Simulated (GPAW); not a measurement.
Runs of GPAW 26.7.0 on GaSb. Symmetry: F-43m, No. 216, cubic system. Conventional cell: a = 6.118 Å, b = 6.118 Å, c = 6.118 Å, α = 90.00°, β = 90.00°, γ = 90.00°. Sb (site symmetry -43m) has 4 Ga at 2.65 Å as nearest neighbours. Ga (site symmetry -43m) is surrounded by 4 Sb at 2.65 Å. 

| task | level | potentials or basis | cell | k mesh | cutoff (eV) | smearing | eigensolver | maxiter | k mesh for the DOS | dos width | gap on the mesh (eV) | pressure (GPa) |
| --- | --- | --- | --- | --- | --- | --- | --- | --- | --- | --- | --- | --- |
| density of states | BLYP | PAW data sets generated in the run's folder for this functional, pw | volume scaled by 1.08 | 8 × 8 × 8 | 600 | fermi-dirac 0.1 eV | davidson | 150 | 12 × 12 × 12 | 0.2 eV | none | 1.3 |
| single point | PBE | GPAW PAW data sets (gpaw-data 1.2.1), pw | the cell as VASP's run set it | 8 × 8 × 8 | 600 | gaussian 0.05 eV | - | 150 | - | - | 0.09 | 2.3 |
| single point | PBE | GPAW PAW data sets (gpaw-data 1.2.1), pw | as given | 6 × 6 × 6 | 450 | fermi-dirac 0.05 eV | - | 80 | - | - | 0.09 | 1.5 |
| single point | revPBE | the program's PAW data sets (release 1.2.1) made for this functional, pw | atoms moved at random, drawn with an rms of 0.05 Å | 8 × 8 × 8 | 600 | improved-tetrahedron-method | - | 150 | - | - | none | (a) |

Alike in all rows: no spin polarisation.

Problem. Estimate the missing entries.

Solution. (a) 3.7.

Caveats: spin-orbit coupling is left out, which moves the levels of the heavy elements (some runs); the cutoff is short for stress and forces, so pressures can be off by a GPa or more (some runs).

A k mesh can miss the band edges, and the runs leave out spin-orbit coupling on Ga, Sb.

A gap of «none» marks a metal or a gap under the smearing width.

Run times: 4 timed runs behind this (inputs of 2 atoms) took 5.2 to 99 s of wall time each, on one thread of various Arm Neoverse and Intel Xeon processors. Of these: PBE single point (2 runs), 5.2 to 10 s each; revPBE single point, 99 s. The times give a sense of scale, and aren't a controlled comparison. The hosts were shared with other jobs, which can slow a run.
